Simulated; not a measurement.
Runs of the program on Hf. The structure is hexagonal, space group P6_3/mmc (No. 194). Conventional cell: a = 3.197 Å, b = 3.197 Å, c = 5.058 Å, α = 90.00°, β = 90.00°, γ = 120.00°. Hf (site symmetry -6m2) has 12 Hf at 3.13 to 3.20 Å as nearest neighbours.

| task | level | spin | cell | k mesh | cutoff (eV) | smearing | points for each segment of the path | mesh quality | gap on the mesh (eV) | pressure (GPa) | relaxed volume (Å³/atom) |
| --- | --- | --- | --- | --- | --- | --- | --- | --- | --- | --- | --- |
| density of states | PBEsol0 | SOC, no magnetisation | as given | 5 × 5 × 3 | 420 | methfessel-paxton 0.1 eV | - | coarse | none | (b) | - |
| relaxation of cell and atoms | BLYP | off | relaxed | 10 × 10 × 5 | 420 | fermi-dirac 0.05 eV | - | not flagged | - | 0.0 | 23.09 |
| single point | r2SCAN0 | off | as given | 5 × 5 × 3 | 500 | fermi-dirac 0.05 eV | - | coarse | none | 0.4 | - |
| single point | r2SCANh | off | as given | 5 × 5 × 3 | 500 | fermi-dirac 0.05 eV | - | coarse | none | -0.4 | - |
| single point | r2SCAN50 | off | as given | 5 × 5 × 3 | 500 | fermi-dirac 0.05 eV | - | coarse | none | 2.3 | - |
| relaxation of cell and atoms | B3LYP | off | relaxed | 5 × 5 × 3 | 420 | fermi-dirac 0.05 eV | - | coarse | none | 0.0 | 22.89 |
| single point | PBE0 | SOC, no magnetisation | as given | 4 × 4 × 2 | 420 | fermi-dirac 0.05 eV | - | coarse | none | 0.7 | - |
| band structure | r2SCAN | SOC, no magnetisation | as given | 7 × 7 × 4 | 500 | fermi-dirac 0.05 eV | 14 | not flagged | none | -0.4 | - |
| single point | HF | off | as given | 5 × 5 × 3 | 420 | fermi-dirac 0.05 eV | - | coarse | none | 16.7 | - |
| band structure | BLYP | off | as given | 10 × 10 × 5 | 420 | fermi-dirac 0.05 eV | 14 | not flagged | none | (a) | - |
| relaxation of cell and atoms | PBEsol+D4 | off | relaxed | 10 × 10 × 5 | 420 | fermi-dirac 0.05 eV | - | not flagged | none | 0.0 | 21.40 |
| relaxation of cell and atoms | RPBE+D3(BJ) | off | relaxed | 10 × 10 × 5 | 420 | fermi-dirac 0.05 eV | - | not flagged | none | 0.0 | (c) |

Alike in all rows: potentials or basis built-in PAW.

Problem. Estimate the missing entries.

Solution. (a) 3.4; (b) -2.1; (c) 18.10.

Caveats: some runs use coarse meshes; the PAW data sets come from PBE, with cores solved anew for the run's functional, which leaves a small shift of forces and pressure; the thresholds are loose for stress (some runs); the plane-wave basis is chosen anew once the cell has moved, so the energies of steps on either side of that aren't comparable (some runs); pairwise dispersion overbinds metals, which lowers pressure and volume (some runs); so large a pressure means that the cell lies far from this level's equilibrium, or that cutoff or potentials fall short (some runs); spin-orbit coupling is left out, which moves the levels of the heavy elements (some runs); the volume moved by over 15 % (some runs).

A k mesh can miss the band edges, and rows without SOC leave out spin-orbit coupling on Hf.

A gap of «none» marks a metal or a gap under the smearing width.

Runs at the PBE level aren't shown here.

Timing: 12 timed runs behind this (inputs of 2 atoms) took 6.3 s to 6.7 min of wall time each (median 84 s), on 2 threads of Intel Xeon at 2.5 GHz (Skylake/Cascade Lake). Among them: BLYP band structure, 6.3 s; PBEsol+D4 cell relaxation, 16 s; r2SCAN50 single point, 73 s; r2SCAN band structure with spin-orbit coupling, 88 s; B3LYP cell relaxation, 2.9 min; PBE0 single point with spin-orbit coupling, 3.1 min. Launch command: `dft run input.yaml --threads 2 --pin off --max-ram 5632MiB --backend cpu --events-out ev --progress --plain --runs-dir out`. This isn't a like-for-like benchmark. The hosts were shared, and the program was a development build.
